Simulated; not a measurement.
# Ca3GeN, before and after

The guess for Ca3GeN was made by a generator: random cell by space group and Wyckoff sites (P6mm, No. 183). The dimensions are guesses.

POSCAR.start

```
Ca Ge N
1.0
     5.45261    0.00000    0.00000
    -2.72630    4.72210    0.00000
     0.00000    0.00000    3.78474
Ca Ge N
3 1 1
Direct
  0.50000 0.00000 0.11830
  0.00000 0.50000 0.11830
  0.50000 0.50000 0.11830
  0.00000 0.00000 0.49354
  0.00000 0.00000 0.88312
```

Level of theory: DFT PBE, scalar-relativistic, plane waves, PAW. Cutoff 420 eV, Gaussian smearing, Γ-centred meshes. Cell and atoms relax first on a coarse mesh and then on a finer one. In between, the cell is made exact in the group found at 0.06 Å. In metals the finer mesh still leaves noise of several meV/atom or more. The steps can't lower the symmetry of their start. No spin polarisation.

POSCAR.end

```
Ca Ge N
1.0
     6.42644    0.00000    0.00000
    -3.21322    5.56546    0.00000
     0.00000    0.00000    3.80418
Ca Ge N
3 1 1
Direct
  0.50000 0.00000 0.00000
  0.00000 0.50000 0.00000
  0.50000 0.50000 0.00000
  0.00000 0.00000 0.50000
  0.00000 0.00000 0.00000
```

The symmetry goes from P6mm (No. 183) to P6/mmm (No. 191). The volume per atom grows by 39.6 %, from 19.5 to 27.2 Å³. The shortest distance goes from 1.47 Å (Ge–N) to 1.90 Å (Ge–N). The energy falls by about 0.99 eV/atom (the start's value is from the coarse mesh).

```json
{"Volume per atom": "27.21 Å³", "Density": "2.52 g/cm³", "Formation energy": "+0.37 eV/atom", "Gap on the 6×6×10 mesh of the 5-atom cell": "0 eV (a metal)"}
```

Energies over the elements count from the elements' standard structures at the same level (N₂ as a molecule), with no fitted energy shifts. A positive value: parting into the elements would lower its energy.

The last run used Gaussian smearing of 0.10 eV. The cell is a metal run without spin; a magnetic state may lie lower. A structure relaxed within its symmetry needn't be a true minimum. In all, the 3 runs took 51 s on 1 thread of AMD EPYC 9R45 96-Core Processor (Zen 5), on a shared host. Another cell of Ca3GeN relaxed alike, in Pm-3m (a cell as deposited in COD), lies 1.10 eV/atom lower, so this cell isn't the stable form at this level.
